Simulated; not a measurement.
**Sensitivity of the gradients in CaAlSiHO5 to the input**

This input was run with an electronic-structure code:

```yaml
crystal:
  lattice:
    - [5.683, 0.0, 0.0]
    - [0.0, 7.055, 0.0]
    - [0.0, 0.0, 8.542]
  atoms:
    - { symbol: Ca, position: [0.0292347046, 0.3629393403, 0.664730353] }
    - { symbol: Ca, position: [0.5292347046, 0.1370606597, 0.335269647] }
    - { symbol: Ca, position: [0.9707652954, 0.8629393403, 0.835269647] }
    - { symbol: Ca, position: [0.4707652954, 0.6370606597, 0.164730353] }
    - { symbol: Al, position: [0.7435619644, 0.2609318975, 0.9953688465] }
    - { symbol: Al, position: [0.2435619644, 0.2390681025, 0.0046311535] }
    - { symbol: Al, position: [0.2564380356, 0.7609318975, 0.5046311535] }
    - { symbol: Al, position: [0.7564380356, 0.7390681025, 0.4953688465] }
    - { symbol: Si, position: [0.5122177989, 0.6201915387, 0.8104834233] }
    - { symbol: Si, position: [0.0122177989, 0.8798084613, 0.1895165767] }
    - { symbol: Si, position: [0.4877822011, 0.1201915387, 0.6895165767] }
    - { symbol: Si, position: [0.9877822011, 0.3798084613, 0.3104834233] }
    - { symbol: H, position: [0.0197421279, 0.5255226228, 0.9932759934] }
    - { symbol: H, position: [0.5197421279, 0.9744773772, 0.0067240066] }
    - { symbol: H, position: [0.9802578721, 0.0255226228, 0.5067240066] }
    - { symbol: H, position: [0.4802578721, 0.4744773772, 0.4932759934] }
    - { symbol: O, position: [0.4894789932, 0.4287363228, 0.9294633101] }
    - { symbol: O, position: [0.9894789932, 0.0712636772, 0.0705366899] }
    - { symbol: O, position: [0.5105210068, 0.9287363228, 0.5705366899] }
    - { symbol: O, position: [0.0105210068, 0.5712636772, 0.4294633101] }
    - { symbol: O, position: [0.5738697344, 0.7891120459, 0.9333584713] }
    - { symbol: O, position: [0.0738697344, 0.7108879541, 0.0666415287] }
    - { symbol: O, position: [0.4261302656, 0.2891120459, 0.5666415287] }
    - { symbol: O, position: [0.9261302656, 0.2108879541, 0.4333584713] }
    - { symbol: O, position: [0.2657455613, 0.6482012712, 0.7111417967] }
    - { symbol: O, position: [0.7657455613, 0.8517987288, 0.2888582033] }
    - { symbol: O, position: [0.7342544387, 0.1482012712, 0.7888582033] }
    - { symbol: O, position: [0.2342544387, 0.3517987288, 0.2111417967] }
    - { symbol: O, position: [0.7433269604, 0.6121800572, 0.6932844787] }
    - { symbol: O, position: [0.2433269604, 0.8878199428, 0.3067155213] }
    - { symbol: O, position: [0.2566730396, 0.1121800572, 0.8067155213] }
    - { symbol: O, position: [0.7566730396, 0.3878199428, 0.1932844787] }
    - { symbol: O, position: [0.0047057586, 0.3975744828, 0.9349279548] }
    - { symbol: O, position: [0.5047057586, 0.1024255172, 0.0650720452] }
    - { symbol: O, position: [0.9952942414, 0.8975744828, 0.5650720452] }
    - { symbol: O, position: [0.4952942414, 0.6024255172, 0.4349279548] }
kpoints:
  mp_grid: { grid: [4, 3, 3] }
scf:
  occupations: { method: fermi_dirac, width: 0.02 }
  initial_density: { chi_scale: 0.0 }
hamiltonian:
  xc: pbe
  pseudopotentials: { kind: paw }
output:
  forces: true
  stress: true
  populations: true
  efg:
    quadrupole_moments_barn: { Ca: -0.0408, Al: 0.1466, H: 0.00285783, O: -0.02558 }
    contact_densities: true
  write_density: true
  write_potential: true
  elf: true
  volumetric_format: npy
total_charge: -1
basis:
  ecutwfc: "400 eV"
```

It converged. Of its output the block on the nuclei alone is shown, without the SCF iterations, energies, forces and stress (one atom of each set):

```
--- PAW observables at the nuclei: V_zz in 10²¹ V/m², potentials from the cell's mean, atoms counted from 1 ---
  atom   1  Ca V_zz =    -2.691178   η = 0.1182   by run symmetry: allowed   C_q = +2.6550 MHz
            electrostatic potential = -2216.783313 V   contact ρ = 41253.865897 e/Å³
  atom   5  Al V_zz =    +2.368372   η = 0.9419   by run symmetry: allowed   C_q = +8.3953 MHz
            electrostatic potential = -1229.366669 V   contact ρ = 10079.280083 e/Å³
  atom   9  Si V_zz =    +1.986687   η = 0.9467   by run symmetry: allowed
            electrostatic potential = -1359.430214 V   contact ρ = 12803.948019 e/Å³
  atom  13  H  V_zz =    +1.874064   η = 0.0391   by run symmetry: allowed   C_q = +0.1295 MHz
            electrostatic potential = -40.602055 V   contact ρ = 2.555847 e/Å³
  atom  17  O  V_zz =    +6.417641   η = 0.7547   by run symmetry: allowed   C_q = -3.9694 MHz
            electrostatic potential = -623.234048 V   contact ρ = 2155.992740 e/Å³
  atom  21  O  V_zz =    +5.334047   η = 0.1987   by run symmetry: allowed   C_q = -3.2992 MHz
            electrostatic potential = -624.239383 V   contact ρ = 2156.481496 e/Å³
  atom  25  O  V_zz =    +6.250309   η = 0.2599   by run symmetry: allowed   C_q = -3.8660 MHz
            electrostatic potential = -623.670761 V   contact ρ = 2155.934719 e/Å³
  atom  29  O  V_zz =    +6.020339   η = 0.4431   by run symmetry: allowed   C_q = -3.7237 MHz
            electrostatic potential = -623.735285 V   contact ρ = 2155.827267 e/Å³
  atom  33  O  V_zz =    +7.448389   η = 0.6238   by run symmetry: allowed   C_q = -4.6070 MHz
            electrostatic potential = -623.169585 V   contact ρ = 2154.863690 e/Å³
```

**Question.** Can these gradients be trusted, and how do they compare with a run on standard settings?

**Answer.** Not as converged values. Against the standard input the change is `scf.initial_density.chi_scale`: not typed → 0.0; `total_charge`: not typed → -1; `basis.ecutwfc`: not typed → 400 eV. A site carries the number of its first atom; V_zz in 10²¹ V/m².

| site | V_zz standard | η standard | V_zz here | η here |
| --- | --- | --- | --- | --- |
| Ca | -2.69 | 0.14 | -2.69 | 0.12 |
| Al | 2.46 | 0.93 | 2.37 | 0.94 |
| Si | 2.07 | 0.91 | 1.99 | 0.95 |
| H | 1.86 | 0.04 | 1.87 | 0.04 |
| O17 | 6.63 | 0.75 | 6.42 | 0.75 |
| O21 | 5.54 | 0.19 | 5.33 | 0.20 |
| O25 | 6.47 | 0.25 | 6.25 | 0.26 |
| O29 | 6.24 | 0.44 | 6.02 | 0.44 |
| O33 | 7.47 | 0.64 | 7.45 | 0.62 |

The largest change of V_zz is on O29, from 6.24 to 6.02. In per cent, |V_zz| changes by 0 on Ca, -4 on Al, -4 on Si, -4 to 0 on O (all sites that start above 2). The changed cell holds a charge of -1 on a uniform background, so it isn't the neutral crystal. It has an odd number of electrons and no spin polarisation, so the extra carrier is shared by both spins and spread out, where a real one carries spin and can localise. At these positions, which the reference run relaxed to, the changed run has forces up to 0.3 eV/Å, so its atoms aren't at their own equilibrium. The gap no longer holds the Fermi energy in the changed run, so its gradients also hang on the k-mesh and the smearing. New warnings: cutoff below recommended. In the changed run the cutoff of 400 eV lies below the one recommended for these PAW files, so its values aren't converged ones.

Time and hardware: of two timed runs behind this (inputs of 36 atoms), the shorter needed 2.2 min of wall time and the longer 7.3 min, on one thread of Arm Neoverse V1. Launch command: `dft run input.yaml --threads 1 --pin off --max-ram 3072MiB --backend cpu --events-out ev --progress --plain --runs-dir out`. The hosts were shared, and the program was a development build.
